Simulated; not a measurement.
CsCuO2, a database entry at a rescaled volume

```
CELL_PARAMETERS angstrom
2.63279 6.14822 0.00000
2.63279 -6.14822 0.00000
0.00000 0.00000 -5.47741
ATOMIC_POSITIONS crystal
Cu 0.00000 0.00000 0.75000
Cu 0.00000 0.00000 0.25000
O 0.10300 0.89700 0.00000
O 0.89700 0.10300 0.50000
O 0.89700 0.10300 0.00000
O 0.10300 0.89700 0.50000
Cs 0.31900 0.68100 0.75000
Cs 0.68100 0.31900 0.25000
```

Single point with r2SCAN, with U_eff = 5.74 eV on Cu d (all-electron-ortho-atomic projectors), collinear spin. Cutoff 500 eV, PAW datasets, 4×4×4 Γ-centred k mesh, gaussian filling (width 0.0499 eV).

The state carries no moments; the state need not be the lowest.

(1) Metal or insulator? Give the gap.

(2) Which orbitals make up the band edges?

(3) What does the stress say?

(4) Describe some of the short contacts.

(5) Give the Bader charges.

Origin: a database entry at a rescaled volume. Caveats: the input typed no starting moments.

Results:

(1) The gap is 1.44 eV, indirect or between spins (the least direct gap found is 1.65 eV).

(2) Within 0.7 eV of the edges, the states project mainly on O p (90 %) below the gap and on O p (61 %) and Cu d (33 %) above it.

(3) The pressure is -2.3 GPa (compression positive), so with the atoms held at these fractions the cell would first shrink; the forces are large, so a full relaxation may end otherwise. The principal stresses -4.1, -3.2, 0.3 GPa differ, so its shape would change too.

(4) Cu–O at 1.87 Å: least valence density 0.82 e/Å³ and ELF 0.30 there. Cs–O at 2.99 Å: least valence density 0.11 e/Å³ and ELF 0.05 there, a closed-shell (ionic or weak) contact. Cs–Cu at 3.45 Å: least valence density 0.07 e/Å³ and ELF 0.03 there. Both are smooth PAW fields, read partly inside the augmentation spheres.

(5) Bader charges in e: Cs +0.87, Cu +1.13, O -1.00. In the mean Cu gives up most and O takes most.

The run behind this (8 atoms in its input) took 3.8 min of wall time on one thread (processor not recorded). The program was a development build.
